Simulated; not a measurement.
## CdWO4: forces and stress of a distorted cell

Cell: a strained, rattled cell of CdWO4, made from a database structure.

LAPW, all electrons; functional PBE; scalar-relativistic, point nuclei. Occupations are Fermi–Dirac at 0.15 eV on a coarse k-mesh, 2×2×2 (shift 0.5, 0.5, 0.5 mesh steps); the results hold for that mesh. For a metal, stress, forces and moments on so few k-points can be far from the converged ones. No spin polarisation. Atoms are numbered as listed.

Lattice vectors (Å):
```
-2.7049  2.4450  5.7435
 2.6028 -2.6165  5.7756
 2.6566  2.5682 -5.8228
```

```tsv
atom	x	y	z (fractional)
Cd1	0.4481	0.8036	0.7158
Cd2	0.6858	0.5637	0.2091
W3	0.9526	0.2990	0.7087
W4	0.1969	0.0554	0.2067
O5	0.0104	0.9398	0.5852
O6	0.8354	0.8207	0.7884
O7	0.6952	0.4788	0.8159
O8	0.3637	0.1139	0.6166
O9	0.1264	0.4141	0.3267
O10	0.3055	0.5502	0.1367
O11	0.4420	0.8700	0.0858
O12	0.7635	0.2370	0.2800
```

```tsv
atom	Fx (eV/Å)	Fy (eV/Å)	Fz (eV/Å)
Cd1	-0.107	-0.043	0.070
Cd2	-0.550	0.228	0.187
W3	-0.204	-1.962	-1.355
W4	0.817	0.586	1.205
O5	3.466	-0.941	2.180
O6	0.713	2.302	1.265
O7	-3.900	1.610	2.416
O8	-1.116	-2.490	1.691
O9	-3.423	0.980	-1.869
O10	-1.156	-2.336	-1.393
O11	3.699	-1.202	-2.430
O12	1.761	3.268	-1.967
```

Stress tensor (GPa, compression positive):
```
-14.35   2.41   2.53
  2.41  -5.31   2.29
  2.53   2.29  -9.91
```

The all-electron E − TS, for this scheme is -1199404.063 eV, the pressure is -9.86 GPa and the largest force is 4.862 eV/Å.
